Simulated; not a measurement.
# A point defect in K2S: K vacancy, part 3 of 4

What does a K vacancy cost in K2S, and how do its neighbours move? It is set in a cell of 48 host atoms, in the charges 0, -1.

DFT PBE, scalar-relativistic, plane waves, PAW.

### 7 Charge 0 again, with another moment

From the relaxed positions the run starts again with a total moment of 3 μB; the lower of the two states is kept.

The input, input.yaml:

```yaml
crystal:
  lattice:
    - [7.4620771295, 7.4620771295, 7.4620771295]
    - [-7.4620771295, 7.4620771295, -7.4620771295]
    - [-7.4620771295, -7.4620771295, 7.4620771295]
  atoms:
    - { symbol: K, position: [0.75, 0.7511291111, 0.2550603155] }
    - { symbol: K, position: [0.0050603155, 0.7511291111, 0.0] }
    - { symbol: K, position: [0.75, 0.5, 0.5] }
    - { symbol: K, position: [-0.0011291111, 0.5039312044, 0.2488708889] }
    - { symbol: K, position: [0.25, 0.5, 0.0] }
    - { symbol: K, position: [0.75, 0.2550603155, 0.7511291111] }
    - { symbol: K, position: [-0.0011291111, 0.2488708889, 0.5039312044] }
    - { symbol: K, position: [0.2539312044, 0.2488708889, 0.2488708889] }
    - { symbol: K, position: [0.5011291111, 0.2550603155, 0.0] }
    - { symbol: K, position: [0.0050603155, 0.0, 0.7511291111] }
    - { symbol: K, position: [0.25, 0.0, 0.5] }
    - { symbol: K, position: [0.5011291111, 0.0, 0.2550603155] }
    - { symbol: K, position: [0.2460687956, 0.7449396845, 0.7449396845] }
    - { symbol: K, position: [0.4949396845, 0.7449396845, 0.4960687956] }
    - { symbol: K, position: [0.4949396845, 0.4960687956, 0.7449396845] }
    - { symbol: K, position: [0.2598533655, 0.0, 0.0] }
    - { symbol: K, position: [0.25, 0.75, 0.25] }
    - { symbol: K, position: [0.5155057783, 0.7655057783, 0.0], spin: 0.3 }
    - { symbol: K, position: [0.2401466345, 0.4901466345, 0.4901466345] }
    - { symbol: K, position: [0.5, 0.5, 0.25] }
    - { symbol: K, position: [0.75, 0.5098533655, 0.0] }
    - { symbol: K, position: [0.25, 0.25, 0.75] }
    - { symbol: K, position: [0.5, 0.25, 0.5] }
    - { symbol: K, position: [0.75, 0.2344942217, 0.2344942217], spin: 0.3 }
    - { symbol: K, position: [-0.0155057783, 0.2344942217, 0.0], spin: 0.3 }
    - { symbol: K, position: [0.5155057783, 0.0, 0.7655057783], spin: 0.3 }
    - { symbol: K, position: [0.75, 0.0, 0.5098533655] }
    - { symbol: K, position: [-0.0155057783, 0.0, 0.2344942217], spin: 0.3 }
    - { symbol: K, position: [0.75, 0.7655057783, 0.7655057783], spin: 0.3 }
    - { symbol: K, position: [0.0, 0.75, 0.5] }
    - { symbol: K, position: [0.0, 0.5, 0.75] }
    - { symbol: S, position: [0.4825309445, 0.7325309445, 0.7325309445], spin: 0.3 }
    - { symbol: S, position: [0.4999452217, 0.5041238702, 0.0] }
    - { symbol: S, position: [0.75, 0.5041238702, 0.7499452217] }
    - { symbol: S, position: [0.5041786485, 0.2500547783, 0.2500547783] }
    - { symbol: S, position: [0.75, 0.2674690555, 0.0], spin: 0.3 }
    - { symbol: S, position: [5.47783e-05, 0.2500547783, 0.7541786485] }
    - { symbol: S, position: [0.4999452217, 0.0, 0.5041238702] }
    - { symbol: S, position: [0.75, 0.0, 0.2674690555], spin: 0.3 }
    - { symbol: S, position: [0.0174690555, 0.0, 0.0], spin: 0.3 }
    - { symbol: S, position: [0.2541238702, 0.0, 0.7499452217] }
    - { symbol: S, position: [0.75, 0.7499452217, 0.5041238702] }
    - { symbol: S, position: [5.47783e-05, 0.7541786485, 0.2500547783] }
    - { symbol: S, position: [0.2541238702, 0.7499452217, 0.0] }
    - { symbol: S, position: [-0.0041786485, 0.4958761298, 0.4958761298] }
    - { symbol: S, position: [0.2458761298, 0.4958761298, 0.2458213515] }
    - { symbol: S, position: [0.2458761298, 0.2458213515, 0.4958761298] }
  host:
    lattice:
      - [0.0, 3.7310385647, 3.7310385647]
      - [3.7310385647, 0.0, 3.7310385647]
      - [3.7310385647, 3.7310385647, 0.0]
    atoms:
      - { symbol: K, position: [0.75, 0.75, 0.75] }
      - { symbol: K, position: [0.25, 0.25, 0.25] }
      - { symbol: S, position: [0.0, 0.0, 0.0] }
basis:
  ecutwfc: 420
  xc_grid: 2
kpoints:
  mp_grid: { grid: [2, 2, 2], shift: [0.5, 0.5, 0.5] }
hamiltonian:
  xc: pbe
scf:
  occupations: { method: gaussian, width: 0.01 }
output:
  forces: true
  stress: false
  eigenvalues: true
  populations: true
  charged_corrections:
    defect_position: [0.75, 0.0, 0.0]
    epsilon: [[6.3831, 0.0, 0.0], [0.0, 6.3831, 0.0], [0.0, 0.0, 6.3831]]
magnetization:
  spin_polarized: true
relax:
  adjacent_minimum: "off"
  f_tol: 0.025
  max_steps: 45
```

Command:

```sh
$ dft run input.yaml --threads 4 --pin off --max-ram 6144MiB --backend cpu --events-out ev --progress --plain --runs-dir out
```

Standard output, cut to the lines that bear on the results:

```text
Warning: RAYON_NUM_THREADS=4 ignored (pool sized by the plan → 4); use --threads N
[...]
Pseudopotentials: kind: paw
Pseudopotential: K, paw, valence charge 9, recommended cutoff 420 eV (normal), K.paw
Pseudopotential: S, paw, valence charge 6, recommended cutoff 420 eV (normal), S.paw
Functional definition: PBE
[...]
Crystal: 47 atoms, lattice volume = 1662.031 Å³
[...]
relax step   2: F+E_penalty+E_count = -62153.38219754 eV  Δ(F+E_penalty+E_count) = -3.381e-6 eV  max|allowed force component| = 1.025e-2 eV/Å  Δτ_max = 0.0000 Å  (5 SCF iters, accepted)
SCF converged after 5 iterations
Magnetization: 1.0000 μB (188.0000 up, 187.0000 down)
Absolute magnetization: 1.0521 μB (∫|ρ↑−ρ↓|, with the PAW one-centre terms)
Spin contamination: 0.0010 ħ² per cell (⟨S²⟩ above its minimum at these occupations)
```

### 8 The log goes on: K vacancy (site c), charge +0, atoms relaxed at the host's cell, started again with a moment of 3 muB

Output, continued, cut to the lines that bear on the results:

```text
[...]
Free energy (F): -62153.382198 eV
[...]
E sigma→0 (E₀):  -62153.379112 eV
Entropy (-TS):   -0.006170 eV (-0.131 meV/atom)
Fermi energy:    2.309330 eV
[...]
--- Forces (eV/Å), atoms counted from 1 ---
  atom   1  K     -0.00191154    -0.00317183     0.00317183
  atom   2  K      0.00317183     0.00191154     0.00317183
  atom   3  K     -0.00000000    -0.00000000     0.00000000
  atom   4  K     -0.00317183     0.00317183    -0.00191154
  atom   5  K      0.00000000     0.00000000     0.00000000
  atom   6  K     -0.00191154     0.00317183    -0.00317183
  atom   7  K     -0.00317183    -0.00191154     0.00317183
  atom   8  K      0.00191154     0.00317183     0.00317183
[...]
--- Band table (eV) ---
[...]
```

### 9 More of the same log: K vacancy (site c), charge +0, atoms relaxed at the host's cell, started again with a moment of 3 muB

The log, continued, cut to the lines that bear on the results:

```text
[...]
--- Relaxed structure (2 steps of the walk, 2 accepted, 0 SCFs on fresh bases) ---
  F+E_penalty+E_count = -62153.38219754 eV   max|allowed force component| = 1.025e-2 eV/Å
  atoms:
    - { symbol: K, position: [0.75, 0.7511291111, 0.25506031549999997] }
    - { symbol: K, position: [0.005060315500000023, 0.7511291111, 0.0] }
    - { symbol: K, position: [0.75, 0.5, 0.5] }
[...]
    34      S      7.2275     0.0333
    35      S      7.1710     0.1570
    36      S      7.2275     0.0333
    37      S      7.2275     0.0333
    38      S      7.1710     0.1570
    39      S      7.1710     0.1570
    40      S      7.2275     0.0333
    41      S      7.2275     0.0333
    42      S      7.2275     0.0333
    43      S      7.2275     0.0333
    44      S      7.2275     0.0333
    45      S      7.2275     0.0333
    46      S      7.2275     0.0333
  spilling = 0.006278 (of n_electrons = 375.000000)
```

Run time: 3.3 min. Hardware: 4 threads of Arm Neoverse V1, shared host; peak memory 4.3 GiB.

The steps of the relaxation:

```csv
step,energy from step 1 (eV/cell),largest force component (eV/Å)
1,0.0000,0.0102
2,0.0000,0.0102
```

Step 1 is the start. Step 2 solves the same geometry again.

The cell's moment is 1.00 μB; within the atoms' spheres the largest parts sit on S36 (0.12), S40 (0.12), S39 (0.12), S32 (0.12).

Both starts end within 3 meV of each other, with 1.00 and 1.00 μB.

### 10 Charge state -1


input.yaml, as its differences from that of step 7:

```diff
@@ -23,3 +23,3 @@
     - { symbol: K, position: [0.25, 0.75, 0.25] }
-    - { symbol: K, position: [0.5155057783, 0.7655057783, 0.0], spin: 0.3 }
+    - { symbol: K, position: [0.5155057783, 0.7655057783, 0.0], spin: 0.2 }
     - { symbol: K, position: [0.2401466345, 0.4901466345, 0.4901466345] }
@@ -29,11 +29,11 @@
     - { symbol: K, position: [0.5, 0.25, 0.5] }
-    - { symbol: K, position: [0.75, 0.2344942217, 0.2344942217], spin: 0.3 }
-    - { symbol: K, position: [-0.0155057783, 0.2344942217, 0.0], spin: 0.3 }
-    - { symbol: K, position: [0.5155057783, 0.0, 0.7655057783], spin: 0.3 }
+    - { symbol: K, position: [0.75, 0.2344942217, 0.2344942217], spin: 0.2 }
+    - { symbol: K, position: [-0.0155057783, 0.2344942217, 0.0], spin: 0.2 }
+    - { symbol: K, position: [0.5155057783, 0.0, 0.7655057783], spin: 0.2 }
     - { symbol: K, position: [0.75, 0.0, 0.5098533655] }
-    - { symbol: K, position: [-0.0155057783, 0.0, 0.2344942217], spin: 0.3 }
-    - { symbol: K, position: [0.75, 0.7655057783, 0.7655057783], spin: 0.3 }
+    - { symbol: K, position: [-0.0155057783, 0.0, 0.2344942217], spin: 0.2 }
+    - { symbol: K, position: [0.75, 0.7655057783, 0.7655057783], spin: 0.2 }
     - { symbol: K, position: [0.0, 0.75, 0.5] }
     - { symbol: K, position: [0.0, 0.5, 0.75] }
-    - { symbol: S, position: [0.4825309445, 0.7325309445, 0.7325309445], spin: 0.3 }
+    - { symbol: S, position: [0.4825309445, 0.7325309445, 0.7325309445], spin: 0.2 }
     - { symbol: S, position: [0.4999452217, 0.5041238702, 0.0] }
@@ -41,7 +41,7 @@
     - { symbol: S, position: [0.5041786485, 0.2500547783, 0.2500547783] }
-    - { symbol: S, position: [0.75, 0.2674690555, 0.0], spin: 0.3 }
+    - { symbol: S, position: [0.75, 0.2674690555, 0.0], spin: 0.2 }
     - { symbol: S, position: [5.47783e-05, 0.2500547783, 0.7541786485] }
     - { symbol: S, position: [0.4999452217, 0.0, 0.5041238702] }
-    - { symbol: S, position: [0.75, 0.0, 0.2674690555], spin: 0.3 }
-    - { symbol: S, position: [0.0174690555, 0.0, 0.0], spin: 0.3 }
+    - { symbol: S, position: [0.75, 0.0, 0.2674690555], spin: 0.2 }
+    - { symbol: S, position: [0.0174690555, 0.0, 0.0], spin: 0.2 }
     - { symbol: S, position: [0.2541238702, 0.0, 0.7499452217] }
@@ -62,2 +62,3 @@
       - { symbol: S, position: [0.0, 0.0, 0.0] }
+total_charge: -1
 basis:
```

Command:

```sh
$ dft run input.yaml --threads 4 --pin off --max-ram 6144MiB --backend cpu --events-out ev --progress --plain --runs-dir out
```

Standard output, cut to the lines that bear on the results:

```text
Warning: RAYON_NUM_THREADS=4 ignored (pool sized by the plan → 4); use --threads N
[...]
[... 4 set-up lines as earlier in the session ...]
[...]
Crystal: 47 atoms, lattice volume = 1662.031 Å³
Basis set: ecut = 420 eV, 32421 PW (Γ), exchange–correlation on 180×180×180 points (8 copies of the dense FFT grid, shifted against one another)
[...]
WARN: the starting moments were not kept: the SCF closed with an absolute magnetisation of 1.0e-4 μB, where they sum to 2 μB in size (10 sites). That is at most 0.1 of that sum. Measured as dr2_m measures the in/out step, that magnetisation stands 1.1e-10 eV from none, at or under the [...]
relax step   1: F+E_penalty+E_count = -62151.01126034 eV  Δ(F+E_penalty+E_count) = +0.000e0 eV  max|allowed force component| = 8.169e-2 eV/Å  Δτ_max = 0.0000 Å  (11 SCF iters, dr2 threshold 1.56e-5 eV, accepted)
[...]
Starting moments: Σ|m| = 2 μB on 10 of 47 sites; this step starts from the density that it was given
[...]
spin=Collinear: Resta preconditioning applied to the charge; magnetization (m = ρ↑ − ρ↓) channel mixes plain (no charge-response kernel on spin).
[...]
SCF iter   7: F=-62151.029596 eV  HF=-62151.029596 eV  |F-HF|=5.01e-8  |Δ(HF+E_count)|=   6.41e-7  Δρ=5.00e-7 (↑5.00e-7 ↓4.66e-7)  dr2=4.18e-8  dr2_m=1.68e-10  M=0.000 μB ∫|m|=0.000 μB  ethr=2.66e-11  ⟨swp⟩=12.8  Hψ=4159  notcnv=0
[...]
```

### 11 The log goes on: K vacancy (site c), charge -1, atoms relaxed at the host's cell

Output, continued, cut to the lines that bear on the results:

```text
[...]
relax step   2: F+E_penalty+E_count = -62151.02959631 eV  Δ(F+E_penalty+E_count) = -1.834e-2 eV  max|allowed force component| = 1.733e-2 eV/Å  Δτ_max = 0.0391 Å  (7 SCF iters, accepted)
SCF converged after 7 iterations
Magnetization: 0.0000 μB (188.0000 up, 188.0000 down)
Absolute magnetization: 0.0000 μB (∫|ρ↑−ρ↓|, with the PAW one-centre terms)
Spin contamination: 0.0000 ħ² per cell (⟨S²⟩ above its minimum at these occupations)
[...]
  F (periodic)     = -62151.029596  (uncorrected; the corrections below are reported, never added to it)
[...]
  F Makov-Payne    = -62150.754547  (F + E_corr1; no measured alignment; for a localised charge, not one spread in a band: unchecked)
  no potential alignment in this run, which stands beside a crystal: run the host's input off dft write-host-input, and read the two finished runs by dft place-levels (neither reads a slab, a wire or a sheet, whose cell leaves a vacuum)
--- Band table (eV) ---
[...]
```

### 12 More of the same log: K vacancy (site c), charge -1, atoms relaxed at the host's cell

The log, continued, cut to the lines that bear on the results:

```text
[...]
--- Relaxed structure (2 steps of the walk, 2 accepted, 0 SCFs on fresh bases) ---
  F+E_penalty+E_count = -62151.02959631 eV   max|allowed force component| = 1.733e-2 eV/Å
  atoms:
    - { symbol: K, position: [0.75, 0.7525432310823088, 0.2554023194136836] }
    - { symbol: K, position: [0.005402319413683632, 0.7525432310823088, 0.0] }
    - { symbol: K, position: [0.75, 0.5, 0.5] }
[...]
    - { symbol: S, position: [0.5048985757702962, 0.2506521785981241, 0.25065217859812416] }
    - { symbol: S, position: [0.75, 0.26890367039983953, 0.0] }
    - { symbol: S, position: [0.0006521785981241091, 0.25065217859812405, 0.7548985757702962] }
    - { symbol: S, position: [0.4993478214018758, 0.0, 0.504246397172172] }
    - { symbol: S, position: [0.75, 0.0, 0.26890367039983953] }
    - { symbol: S, position: [0.018903670399839496, 0.0, 0.0] }
    - { symbol: S, position: [0.254246397172172, 0.0, 0.7493478214018758] }
```

### 13 The log goes on: K vacancy (site c), charge -1, atoms relaxed at the host's cell

Output, continued, cut to the lines that bear on the results:

```text
    - { symbol: S, position: [0.75, 0.7493478214018758, 0.5042463971721721] }
    - { symbol: S, position: [0.0006521785981240535, 0.7548985757702963, 0.25065217859812416] }
    - { symbol: S, position: [0.254246397172172, 0.7493478214018758, 0.0] }
    - { symbol: S, position: [-0.004898575770296199, 0.49575360282782804, 0.49575360282782804] }
    - { symbol: S, position: [0.24575360282782793, 0.495753602827828, 0.2451014242297038] }
[...]
    34      S      7.2517    -0.0000
    35      S      7.2624     0.0000
    36      S      7.2517    -0.0000
    37      S      7.2517    -0.0000
    38      S      7.2624     0.0000
    39      S      7.2624     0.0000
    40      S      7.2517    -0.0000
    41      S      7.2517    -0.0000
    42      S      7.2517    -0.0000
    43      S      7.2517    -0.0000
    44      S      7.2517    -0.0000
    45      S      7.2517    -0.0000
    46      S      7.2517    -0.0000
  spilling = 0.006573 (of n_electrons = 376.000000)
```

Run time: 3.5 min. Hardware: 4 threads of Arm Neoverse V1, shared host; peak memory 4.3 GiB.

Relaxation path:

```csv
step,energy from step 1 (eV/cell),largest force component (eV/Å)
1,0.0000,0.0817
2,-0.0183,0.0173
```

Step 1 is the start.

The largest move, 0.04 Å, is shared by several atoms, K26 among them.

### 14 The same system, input altered

The input, input.yaml:

```yaml
crystal:
  lattice:
    - [7.4620771295, 7.4620771295, 7.4620771295]
    - [-7.4620771295, 7.4620771295, -7.4620771295]
    - [-7.4620771295, -7.4620771295, 7.4620771295]
  atoms:
    - { symbol: K, position: [0.75, 0.7525432311, 0.2554023194] }
    - { symbol: K, position: [0.0054023194, 0.7525432311, 0.0] }
    - { symbol: K, position: [0.75, 0.5, 0.5] }
    - { symbol: K, position: [-0.0025432311, 0.5028590883, 0.2474567689] }
    - { symbol: K, position: [0.25, 0.5, 0.0] }
    - { symbol: K, position: [0.75, 0.2554023194, 0.7525432311] }
    - { symbol: K, position: [-0.0025432311, 0.2474567689, 0.5028590883] }
    - { symbol: K, position: [0.2528590883, 0.2474567689, 0.2474567689] }
    - { symbol: K, position: [0.5025432311, 0.2554023194, 0.0] }
    - { symbol: K, position: [0.0054023194, 0.0, 0.7525432311] }
    - { symbol: K, position: [0.25, 0.0, 0.5] }
    - { symbol: K, position: [0.5025432311, 0.0, 0.2554023194] }
    - { symbol: K, position: [0.2471409117, 0.7445976806, 0.7445976806] }
    - { symbol: K, position: [0.4945976806, 0.7445976806, 0.4971409117] }
    - { symbol: K, position: [0.4945976806, 0.4971409117, 0.7445976806] }
    - { symbol: K, position: [0.2606265666, 0.0, 0.0] }
    - { symbol: K, position: [0.25, 0.75, 0.25] }
    - { symbol: K, position: [0.5181286008, 0.7681286008, 0.0], spin: 0.2 }
    - { symbol: K, position: [0.2393734334, 0.4893734334, 0.4893734334] }
    - { symbol: K, position: [0.5, 0.5, 0.25] }
    - { symbol: K, position: [0.75, 0.5106265666, 0.0] }
    - { symbol: K, position: [0.25, 0.25, 0.75] }
    - { symbol: K, position: [0.5, 0.25, 0.5] }
    - { symbol: K, position: [0.75, 0.2318713992, 0.2318713992], spin: 0.2 }
    - { symbol: K, position: [-0.0181286008, 0.2318713992, 0.0], spin: 0.2 }
    - { symbol: K, position: [0.5181286008, 0.0, 0.7681286008], spin: 0.2 }
    - { symbol: K, position: [0.75, 0.0, 0.5106265666] }
    - { symbol: K, position: [-0.0181286008, 0.0, 0.2318713992], spin: 0.2 }
    - { symbol: K, position: [0.75, 0.7681286008, 0.7681286008], spin: 0.2 }
    - { symbol: K, position: [0.0, 0.75, 0.5] }
    - { symbol: K, position: [0.0, 0.5, 0.75] }
    - { symbol: S, position: [0.4810963296, 0.7310963296, 0.7310963296], spin: 0.2 }
    - { symbol: S, position: [0.4993478214, 0.5042463972, 0.0] }
    - { symbol: S, position: [0.75, 0.5042463972, 0.7493478214] }
    - { symbol: S, position: [0.5048985758, 0.2506521786, 0.2506521786] }
    - { symbol: S, position: [0.75, 0.2689036704, 0.0], spin: 0.2 }
    - { symbol: S, position: [0.0006521786, 0.2506521786, 0.7548985758] }
    - { symbol: S, position: [0.4993478214, 0.0, 0.5042463972] }
    - { symbol: S, position: [0.75, 0.0, 0.2689036704], spin: 0.2 }
    - { symbol: S, position: [0.0189036704, 0.0, 0.0], spin: 0.2 }
    - { symbol: S, position: [0.2542463972, 0.0, 0.7493478214] }
    - { symbol: S, position: [0.75, 0.7493478214, 0.5042463972] }
    - { symbol: S, position: [0.0006521786, 0.7548985758, 0.2506521786] }
    - { symbol: S, position: [0.2542463972, 0.7493478214, 0.0] }
    - { symbol: S, position: [-0.0048985758, 0.4957536028, 0.4957536028] }
    - { symbol: S, position: [0.2457536028, 0.4957536028, 0.2451014242] }
    - { symbol: S, position: [0.2457536028, 0.2451014242, 0.4957536028] }
  host:
    lattice:
      - [0.0, 3.7310385647, 3.7310385647]
      - [3.7310385647, 0.0, 3.7310385647]
      - [3.7310385647, 3.7310385647, 0.0]
    atoms:
      - { symbol: K, position: [0.75, 0.75, 0.75] }
      - { symbol: K, position: [0.25, 0.25, 0.25] }
      - { symbol: S, position: [0.0, 0.0, 0.0] }
total_charge: -1
basis:
  ecutwfc: 420
  xc_grid: 2
kpoints:
  mp_grid: { grid: [2, 2, 2], shift: [0.5, 0.5, 0.5] }
hamiltonian:
  xc: pbe
scf:
  occupations: { method: gaussian, width: 0.01 }
  max_iter: 80
output:
  Forces: true
  eigenvalues: true
magnetization:
  spin_polarized: true
```

Command:

```sh
$ dft run input.yaml --threads 4 --pin off --max-ram 6144MiB --backend cpu --events-out ev --progress --plain --runs-dir out
```

Standard output:

```text
Error: YAML parse error: error: line 75 column 3: unknown field `Forces`, expected one of write_density, write_potential, write_potential_components, volumetric_format, write_bands, fatbands, populations, hubbard, elf, band_densities, bader, dos, optics, efg, charged_corrections, wannier, polarization, topological_invariants, transmission, current_voltage, crpa, pair_interaction, rpa_energy, embedding, core_levels, xc_energy_on_converged_density, boltztrap, local_orbitals, orbitals, eigenstates, states_by_energy, atomic_orbital_hamiltonian, active_space, given_orbital_levels, support_matrices, forces, stress, cutoff_correction, eigenvalues, band_residual_tolerance, publish_guard_bands
  --> <input>:75:3
   |
73 |   max_iter: 80
74 | output:
75 |   Forces: true
   |   ^ unknown field `Forces`, expected one of write_density, write_potential, write_potential_components, volumetric_format, write_bands, fatbands, populations, hubbard, elf, band_densities, bader, dos, optics, efg, charged_corrections, wannier, polarization, topological_invariants, transmission, current_voltage, crpa, pair_interaction, rpa_energy, embedding, core_levels, xc_energy_on_converged_density, boltztrap, local_orbitals, orbitals, eigenstates, states_by_energy, atomic_orbital_hamiltonian, active_space, given_orbital_levels, support_matrices, forces, stress, cutoff_correction, eigenvalues, band_residual_tolerance, publish_guard_bands
76 |   eigenvalues: true
77 | magnetization:
   |
```

Wall time 0.02 s (4 threads of Arm Neoverse V1, shared host); peak memory 0.022 GiB.

### 15 Why it ended so

The program refused the input before any cycle. Its message: «line 75 column 3: unknown field `Forces`, expected one of write_density, write_potential, write_potential_components, volumetric_format, ...»

The suspect setting: output.Forces is true. One keyword is written wrongly, so the input can't be read.

The cure: write the keyword in its listed form.

(Continued in part 4 of 4.)
